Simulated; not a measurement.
# MgZnO2: trial inputs, part 2 of 2

The task: vary one input for MgZnO2 at random, run each variation, and where one fails, undo its changes one group at a time.

DFT PBE, scalar-relativistic, plane waves, PAW for the reference; the trials change it, as their inputs show.

These settings were drawn at random to show what each does; none of the numbers is a converged property of the crystal.

The input of step 3, to which the differences refer:

```yaml
crystal:
  lattice:
    - [1.5218139929, 0.8786197184, 4.9464700837]
    - [-1.5218139929, 0.8786197184, 4.9464700837]
    - [0.0, -1.7572394369, 4.9464700837]
  atoms:
    - { symbol: Mg, position: [0.0, 0.0, 0.0] }
    - { symbol: Zn, position: [0.5, 0.5, 0.5] }
    - { symbol: O, position: [0.252913, 0.252913, 0.252913] }
    - { symbol: O, position: [0.747087, 0.747087, 0.747087] }
basis:
  ecutwfc: 420
kpoints:
  mp_grid: { grid: [9, 9, 9] }
hamiltonian:
  xc: pbe
scf:
  occupations: { method: gaussian, width: 0.1 }
output:
  forces: true
  stress: true
  eigenvalues: true
```

## (5) Trial 2

Contents of input.yaml:

```yaml
crystal:
  lattice:
    - [1.5218139929, 0.8786197184, 4.9464700837]
    - [-1.5218139929, 0.8786197184, 4.9464700837]
    - [0.0, -1.7572394369, 4.9464700837]
  atoms:
    - { symbol: Mg, position: [0.555, 0.363, 0.466] }
    - { symbol: Zn, position: [1.055, 0.863, 0.966] }
    - { symbol: O, position: [0.807913, 0.615913, 0.718913], spin: 4.0 }
    - { symbol: O, position: [1.302087, 1.110087, 1.213087] }
total_charge: -2
basis:
  ecutwfc: 420
  ecutrho_ratio: 6
kpoints:
  mp_grid: { grid: [3, 3, 3] }
hamiltonian:
  xc: pbe
  hubbard: { sites: [{ species: Zn, l: d, u: 8.6, j: 0.97 }] }
scf:
  occupations: { method: fermi_dirac, width: 0.1 }
  lower_state_search: "off"
  max_iter: 30
  convergence: { dr2_threshold: "1e-5 eV" }
output:
  forces: true
  stress: true
  eigenvalues: true
  populations: true
magnetization:
  spin_polarized: true
  magnetic_field: 300
```

Run with:

```bash
$ dft run input.yaml --threads 1 --pin off --max-ram 1331MiB --backend cpu --events-out ev --progress --plain --runs-dir out
```

Output, cut to the lines that bear on the results:

```text
Warning: scf.convergence.dr2_threshold = 1e-5 eV is looser than this run's default, which is 1e-7 eV or tighter. The error in the forces grows as the threshold's square root, so leave the key out unless less accurate forces are enough
Warning: output.stress: scf.convergence.dr2_threshold = 1e-5 eV is looser than the 4e-10 eV advised for a printed stress (1e-10 eV for each atom of the cell: 4). What an SCF threshold leaves in a stress goes as its square root, and in the free energy as the threshold itself, and one [...]
Warning: RAYON_NUM_THREADS=1 ignored (pool sized by the plan → 1); use --threads N
[...]
Mg: projections on atomic orbitals take those of the free atom [He] 2s2 2p6 3s2, of charge +0.00 (hamiltonian.pseudopotentials.projection_atoms); the dataset's partial waves leave at most 2.0e-8 of an orbital's norm unspanned inside its sphere
Zn: projections on atomic orbitals take those of the free atom [Ar] 3d10 4s2, of charge +0.00 (hamiltonian.pseudopotentials.projection_atoms); the dataset's partial waves leave at most 6.8e-7 of an orbital's norm unspanned inside its sphere
[...]
Free energy (F): -6352.159759 eV
[...]
E sigma→0 (E₀):  -6352.136404 eV
Entropy (-TS):   -0.046712 eV (-11.678 meV/atom)
Fermi energy:    15.554606 eV
[...]
--- DFT+U+J on-site energies (Liechtenstein; fll double counting; per corrected site; eV) ---
  site 1 (l=d): U=8.6000  J=0.9700  Tr N=9.9914  E_int=366.965849  E_dc=366.932957  E_U=0.032892
--- Forces (eV/Å), atoms counted from 1 ---
  atom   1  Mg    -0.00000000     0.00000000    -0.00000904
  atom   2  Zn     0.00000000    -0.00000000     0.00000153
  atom   3  O      0.00000000    -0.00000000     4.19413578
  atom   4  O     -0.00000000     0.00000000    -4.19413272
[...]
--- Stress (GPa, compression-positive) ---
       31.591582       0.000000       0.000000
        0.000000      31.591582       0.000000
        0.000000       0.000000      29.156980
  P = ⅓ Tr σ = 30.7800 GPa (307.800 kbar)
--- Band table (eV; the first three rows and the last of 12) ---
[... band rows left out ...]
[...]
Occupation matrices written to <dir>
--- Löwdin populations: 4 sites ---
  site symbol       q [e]    m [muB]
     0     Mg      8.8285     0.0162
     1     Zn     11.4073     0.0111
     2      O      7.5037     0.0017
     3      O      7.5037     0.0017
  spilling = 0.021024 (of n_electrons = 36.000000)
```

Wall time 4.8 s (1 thread of an Arm CPU, shared host); peak memory 0.31 GiB.

The run converges in 17 SCF iterations on 6 irreducible k-points: pressure 30.78 GPa (with the neutralising background of the charged cell), largest force 4.194 eV/Å, no gap on the mesh, cell moment 0.05 μB. It warns that the count of filled bands differs between k-points; that the SCF threshold is loose for the forces; that the starting moments were lost; that the typed SCF threshold is loose for the stress. Under a U the state reached may not be the lowest.

## (6) Trial 3

input.yaml, as its differences from that of step 3:

```diff
@@ -10,6 +10,8 @@
     - { symbol: O, position: [0.747087, 0.747087, 0.747087] }
+  symmetry: { detect: true }
 basis:
-  ecutwfc: 420
+  ecutwfc: "11 Ha"
 kpoints:
-  mp_grid: { grid: [9, 9, 9] }
+  mp_grid: { grid: [3, 3, 3] }
+  band_path: { path: [[0, 0, 0], [0.5, 0, 0], [0.5, 0.5, 0.5]], npoints: 4 }
 hamiltonian:
@@ -17,3 +19,6 @@
 scf:
-  occupations: { method: gaussian, width: 0.1 }
+  occupations: { method: fixed }
+  mixing: { algorithm: msr1, beta: 0.82, ndim: 12 }
+  initial_density: { chi_scale: 0, normalization: atom }
+  max_iter: 100
 output:
```

Run with:

```bash
$ dft run input.yaml --threads 1 --pin off --max-ram 1331MiB --backend cpu --events-out ev --progress --plain --runs-dir out
```

Output, cut to the lines that bear on the results:

```text
Warning: basis.ecutwfc = 299.325248705868 eV is below the records' recommended 420 eV, and the density's cutoff is lower with it unless basis.ecutrho_ratio is high enough to keep the records' density cutoff: compare with a run at a higher cutoff
Warning: RAYON_NUM_THREADS=1 ignored (pool sized by the plan → 1); use --threads N
[...]
Pseudopotentials: kind: paw
Pseudopotential: Mg, paw, valence charge 10, recommended cutoff 420 eV (normal), Mg.paw
Pseudopotential: Zn, paw, valence charge 12, recommended cutoff 420 eV (normal), Zn.paw
Pseudopotential: O, paw, valence charge 6, recommended cutoff 420 eV (normal), O.paw
Functional definition: PBE
[...]
Crystal: 4 atoms, lattice volume = 39.683 Å³
Basis set: ecut = 299.325248705868 eV, 499 PW (Γ), FFT grids on a1−a3, a2−a3, a3, exchange–correlation on 36×36×60 points (8 copies of the dense FFT grid, shifted against one another)
Bands: 21, of which v1, the nominal top of the filled ones, is band 17 counted from 1 (16 counted from 0)
Symmetry: 12 space group operations
[...]
SCF iter   9: F=-6379.507346 eV  HF=-6379.507346 eV  |F-HF|=6.05e-9  |Δ(HF+E_count)|=   4.26e-7  Δρ=5.28e-6  dr2=1.22e-8  ethr=2.94e-10  ⟨swp⟩=5.3  Hψ=673  notcnv=0
[...]
NSCF: frozen V_eff on 9 k-points
SCF converged after 9 iterations
Free energy (F): -6379.507346 eV
[...]
E sigma→0 (E₀):  -6379.507346 eV
Fermi energy:    8.535349 eV
[...]
--- Forces (eV/Å), atoms counted from 1 ---
  atom   1  Mg     0.00000000     0.00000000     0.00000000
  atom   2  Zn    -0.00000000     0.00000000    -0.00000000
  atom   3  O     -0.00000000     0.00000000    -0.13771589
  atom   4  O      0.00000000    -0.00000000     0.13771589
[...]
--- Stress (GPa, compression-positive) ---
        0.156707       0.000000      -0.000000
        0.000000       0.156707       0.000000
       -0.000000       0.000000      -2.040566
  P = ⅓ Tr σ = -0.5757 GPa (-5.757 kbar)
--- Band table (eV; the first three rows and the last of 6) ---
  k-point 0: bands = ["-64.3530", "-31.1278", "-31.0881", "-31.0881", "-9.1226", "-7.8710", "2.5146", "3.6436", "3.6436", "4.1879", "4.1879", "4.8247", "7.9592", "7.9592", "7.9596", "8.2558", "8.2558", "10.9348", "15.0473", "19.5728", "22.6128"]
[...]
```

It took 0.85 s on 1 thread of an Arm CPU, shared host; peak memory 0.24 GiB.

The run converges in 9 SCF iterations on 6 irreducible k-points: energy 296 meV per atom above the reference, pressure -0.58 GPa, largest force 0.138 eV/Å, gap between the k-points 2.40 eV. It warns that the cutoff lies under the recommended one.

## (7) Trial 4

input.yaml, as its differences from that of step 3:

```diff
@@ -11,3 +11,3 @@
 basis:
-  ecutwfc: 420
+  ecutwfc: "20 Ha"
 kpoints:
@@ -15,5 +15,9 @@
 hamiltonian:
-  xc: pbe
+  xc: scan
+  dispersion: d3bj
 scf:
-  occupations: { method: gaussian, width: 0.1 }
+  occupations: { method: gaussian, width: "0.01 Ry" }
+  mixing: { algorithm: anderson }
+  initial_density: { chi_scale: 0, normalization: atom }
+  max_iter: 70
 output:
```

Run with:

```bash
$ dft run input.yaml --threads 1 --pin off --max-ram 1331MiB --backend cpu --events-out ev --progress --plain --runs-dir out
```

Output:

```text
Error: YAML parse error: error: line 16 column 7: hamiltonian.xc: unknown variant `scan`, expected one of `lda`, `lda-pw`, `pw92`, `pbe`, `pbesol`, `rpbe`, `revpbe`, `blyp`, `pbe0`, `revpbe0`, `b3lyp`, `b3lyp5`, `hse06`, `wpbeh`, `hiss`, `lc_wpbe`, `cam_b3lyp`, `hf`, `r2scan`, `r2scanh`, `r2scan0`, `r2scan50`
  --> <input>:16:7
   |
14 |   mp_grid: { grid: [9, 9, 9] }
15 | hamiltonian:
16 |   xc: scan
   |       ^ hamiltonian.xc: unknown variant `scan`, expected one of `lda`, `lda-pw`, `pw92`, `pbe`, `pbesol`, `rpbe`, `revpbe`, `blyp`, `pbe0`, `revpbe0`, `b3lyp`, `b3lyp5`, `hse06`, `wpbeh`, `hiss`, `lc_wpbe`, `cam_b3lyp`, `hf`, `r2scan`, `r2scanh`, `r2scan0`, `r2scan50`
17 |   dispersion: d3bj
18 | scf:
   |
```

Run time: 0.01 s. Hardware: 1 thread, shared host; peak memory 0.05 GiB.

The program refuses the input.

## (8) Trial 4, with the functional set back

input.yaml, as its differences from that of step 7:

```diff
@@ -15,3 +15,3 @@
 hamiltonian:
-  xc: scan
+  xc: pbe
   dispersion: d3bj
```

Run with:

```bash
$ dft run input.yaml --threads 1 --pin off --max-ram 1331MiB --backend cpu --events-out ev --progress --plain --runs-dir out
```

Output, cut to the lines that bear on the results:

```text
Warning: RAYON_NUM_THREADS=1 ignored (pool sized by the plan → 1); use --threads N
[...]
Pseudopotentials: kind: paw
Pseudopotential: Mg, paw, valence charge 10, recommended cutoff 420 eV (normal), Mg.paw
Pseudopotential: Zn, paw, valence charge 12, recommended cutoff 420 eV (normal), Zn.paw
Pseudopotential: O, paw, valence charge 6, recommended cutoff 420 eV (normal), O.paw
Functional definition: PBE
[...]
Crystal: 4 atoms, lattice volume = 39.683 Å³
Basis set: ecut = 544.22772491976 eV, 1123 PW (Γ), FFT grids on a1−a3, a2−a3, a3, exchange–correlation on 48×48×80 points (8 copies of the dense FFT grid, shifted against one another)
Bands: 21, of which v1, the nominal top of the filled ones, is band 17 counted from 1 (16 counted from 0)
Symmetry: 12 space group operations
Space group: R-3m (ITA 166), of the structure as read, at distance tolerance 3.4e-5 Å
k-points: 85 of 729
[...]
Free energy (F): -6381.791657 eV
[...]
E sigma→0 (E₀):  -6381.791657 eV
Fermi energy:    9.769856 eV
[...]
--- Forces (eV/Å), atoms counted from 1 ---
  atom   1  Mg     0.00000000     0.00000000    -0.00000000
  atom   2  Zn    -0.00000000    -0.00000000     0.00000000
  atom   3  O     -0.00000000     0.00000000    -0.08672510
  atom   4  O      0.00000000    -0.00000000     0.08672510
[...]
--- Stress (GPa, compression-positive) ---
       -5.006207       0.000000       0.000000
        0.000000      -5.006207       0.000000
        0.000000       0.000000      -5.286364
  P = ⅓ Tr σ = -5.0996 GPa (-50.996 kbar)
--- Band table (eV; the first three rows and the last of 85) ---
  k-point 0: bands = ["-64.2881", "-31.0581", "-31.0216", "-31.0216", "-9.0861", "-7.8263", "2.5483", "3.7646", "3.7646", "4.3401", "4.3401", "4.9289", "7.9511", "7.9511", "7.9577", "8.2492", "8.2492", "10.9671", "15.0549", "19.5586", "22.6025"]
[...]
```

Wall time 5.8 s (1 thread of an Arm CPU, shared host); peak memory 0.35 GiB.

The run converges in 9 SCF iterations on 85 irreducible k-points: pressure -5.10 GPa, largest force 0.087 eV/Å, gap between the k-points 2.41 eV.

## (9) Trial 5

input.yaml, as its differences from that of step 3:

```diff
@@ -10,10 +10,12 @@
     - { symbol: O, position: [0.747087, 0.747087, 0.747087] }
-basis:
-  ecutwfc: 420
+total_charge: 2
+basis: {}
 kpoints:
-  mp_grid: { grid: [9, 9, 9] }
+  mp_grid: { grid: [4, 9, 4] }
 hamiltonian:
   xc: pbe
+  dispersion: d4
 scf:
-  occupations: { method: gaussian, width: 0.1 }
+  occupations: { method: tetrahedron }
+  n_extra_bands: 30
 output:
```

Run with:

```bash
$ dft run input.yaml --threads 1 --pin off --max-ram 1331MiB --backend cpu --events-out ev --progress --plain --runs-dir out
```

Output, cut to the lines that bear on the results:

```text
Warning: output.forces, output.stress, relax.cell or npt_langevin: where a Kohn–Sham band that disperses or a degenerate level is filled in part under the method tetrahedron, the forces or the stress that this run publishes need not agree with its energy (scf.occupations.method in the [...]
Warning: crystal.symmetry: narrowed to the stabiliser of the k-point mesh — unitary ops 12 → 4; excluded 8 operations that carry a point of the 4×9×4 mesh (shift [0, 0, 0]) off the mesh (the run samples exactly the mesh kpoints.mp_grid names, as under crystal.symmetry.detect: false, and [...]
Warning: RAYON_NUM_THREADS=1 ignored (pool sized by the plan → 1); use --threads N
[...]
scf.n_extra_bands = 30 over 16 filled bands (N_el = 32.0): the run solves 46 bands
[...]
Pseudopotentials: kind: paw
Pseudopotential: Mg, paw, valence charge 10, recommended cutoff 420 eV (normal), Mg.paw
Pseudopotential: Zn, paw, valence charge 12, recommended cutoff 420 eV (normal), Zn.paw
Pseudopotential: O, paw, valence charge 6, recommended cutoff 420 eV (normal), O.paw
Functional definition: PBE
[...]
Crystal: 4 atoms, lattice volume = 39.683 Å³
[...]
Symmetry: 4 space group operations
k-points: 47 of 144
[...]
SCF iter   1: F=—  HF=-6400.813417 eV  |F-HF|=—  |Δ(HF+E_count)|=         —  Δρ=2.16e-1  dr2=1.15e1  ethr=1.77e-3  ⟨swp⟩=6.8  Hψ=10525  notcnv=0  defer=496
[...]
SCF iter  13: F=-6396.623536 eV  HF=-6396.623536 eV  |F-HF|=2.73e-10  |Δ(HF+E_count)|=   5.21e-7  Δρ=2.07e-6  dr2=1.75e-9  ethr=3.13e-10  ⟨swp⟩=3.2  Hψ=3915  notcnv=0
[...]
SCF converged after 13 iterations
Stability not checked: this state was not tested for a lower state beside it, because cold or Methfessel-Paxton smearing, or corrected tetrahedra, fill the levels in a way that the test cannot read (fill_not_monotonic; see scf.lower_state_search)
Free energy (F): -6396.623536 eV
[...]
E sigma→0 (E₀):  -6396.623536 eV
Entropy (-TS):   -0.014835 eV (-3.709 meV/atom)
Fermi energy:    6.783870 eV
[...]
--- Forces (eV/Å), atoms counted from 1 ---
  atom   1  Mg    -0.00000000     0.00000000     0.00000000
  atom   2  Zn     0.00000000     0.00000000     0.00000000
  atom   3  O     -0.00208130     0.00120164    -1.79010933
  atom   4  O      0.00208130    -0.00120164     1.79010933
[...]
--- Stress (GPa, compression-positive) ---
       22.687889      -0.495433      -0.144723
       -0.495433      22.115812       0.083556
       -0.144723       0.083556      18.925108
  P = ⅓ Tr σ = 21.2429 GPa (212.429 kbar)
--- Band table (eV; the first three rows and the last of 47) ---
[...]
```

It took 5.5 s on 1 thread of an Arm CPU, shared host; peak memory 0.35 GiB.

The run converges in 13 SCF iterations on 47 irreducible k-points: pressure 21.24 GPa (with the neutralising background of the charged cell), largest force 1.790 eV/Å, no gap on the mesh. It warns that the mesh lowers the symmetry; that forces and stress under tetrahedra may miss the energy's slope.

## (10) Results

This closing draws on all 2 parts.

```
trial                                                                                                                         keys drawn  first outcome        set back  last run, energy against the reference (per atom)  its CPU time
    1                                                              the wavefunction cutoff, the occupations, the search for lower states      converged            none                                           24.3 meV         2.8 s
    2  the Hubbard term, the structure, the charge, the SCF limits, the k-points, the occupations, the density cutoff, the spin settings      converged            none                                                n/a         4.8 s
    3                                    the wavefunction cutoff, the k-points, the mixing, the occupations, the symmetry keys, the task      converged            none                                            296 meV        0.82 s
    4                                    the dispersion correction, the wavefunction cutoff, the mixing, the occupations, the functional        refused  the functional                                                n/a         5.8 s
    5                      the band count, the charge, the dispersion correction, the wavefunction cutoff, the k-points, the occupations      converged            none                                                n/a         5.5 s
```

Of the 5 drawn inputs in this table 4 converged at once. Energies (at zero smearing) are compared only where functional, U, dispersion, potentials, charge, fields and number of atoms are the reference's. These settings were drawn at random to show what each does; none of the numbers is a converged property of the crystal.
